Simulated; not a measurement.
# HfPt: energy and pressure over a range of volumes

The task here is to estimate one member of a computed series from the others.

Method: DFT PBE, scalar-relativistic.

## The starting structure

The structure is cubic, space group Pm-3m (No. 221). The conventional cell has a = 3.230 Å, b = 3.230 Å, c = 3.230 Å, α = 90.00°, β = 90.00°, γ = 90.00°. Around Hf (site symmetry m-3m) lie 8 Pt at 2.80 Å. Pt (site symmetry m-3m) has 8 Hf at 2.80 Å as nearest neighbours.

As a file:

```
Hf Pt
1.0
     3.23000    0.00000    0.00000
     0.00000    3.23000    0.00000
     0.00000    0.00000    3.23000
Hf Pt
1 1
Cartesian
  0.0000 0.0000 0.0000
  1.6150 1.6150 1.6150
```

The geometry is a database entry used as it stands. It may stem from high pressure or temperature, or be incomplete, so it serves as a test cell.

Atoms are numbered in the order of the input: Hf1, Pt2.

The first run:

File input.yaml:

```yaml
crystal:
  lattice:
    - [3.1752436592, 0.0, 0.0]
    - [0.0, 3.1752436592, 0.0]
    - [0.0, 0.0, 3.1752436592]
  atoms:
    - { symbol: Hf, position: [0.0, 0.0, 0.0] }
    - { symbol: Pt, position: [0.5, 0.5, 0.5] }
kpoints:
  mp_grid: { grid: [11, 11, 11] }
scf:
  occupations: { method: fermi_dirac, width: 0.03 }
hamiltonian:
  xc: pbe
  pseudopotentials: { kind: all_electron, lapw: { basis_error: 0.001 } }
output:
  forces: true
  stress: true
  eigenvalues: true
```

Run with:

```sh
> dft run input.yaml --threads 1 --pin off --max-ram 2048MiB --backend cpu --events-out ev --progress --plain --runs-dir out
```

Steps of the session up to this table: Volume × 0.95, LAPW; Volume × 0.95, PAW; Volume × 0.95, crystal datasets; Volume × 0.975, LAPW; Volume × 0.975, PAW; Volume × 1.025, LAPW; Volume × 1.025, PAW; Volume × 1.05, LAPW; Volume × 1.05, PAW; Volume × 1.05, crystal datasets.

One table of the session follows, with a row left open; its other results are not shown here.

It belongs to the step «Fits». 

```
          method  volume (Å³/atom)  pressure (GPa)
            LAPW            16.007           35.85
            LAPW            16.428           28.01
            LAPW            16.849           21.16
            LAPW            17.270           15.08
            LAPW            17.692            9.62
             PAW            16.007           35.85
             PAW            16.428           28.00
             PAW            16.849           21.15
             PAW            17.270           15.06
             PAW            17.692               ?
crystal datasets            16.007           35.86
crystal datasets            16.849           21.16
crystal datasets            17.692            9.62
```

Q: Estimate the row for PAW, 17.692 from the others.

As computed: pressure (GPa): 9.61. In the column «pressure (GPa)» it is the lowest.

To keep in mind: Warnings in the runs' records: gradients without spin orbit, crystal datasets made.

Run times: 13 timed runs behind this (inputs of 2 atoms) needed 3.2 to 26 s of wall time each (median 14 s), on one thread of Intel Xeon 6975P-C (Granite Rapids). The hosts were shared with other jobs. The program was a development build.
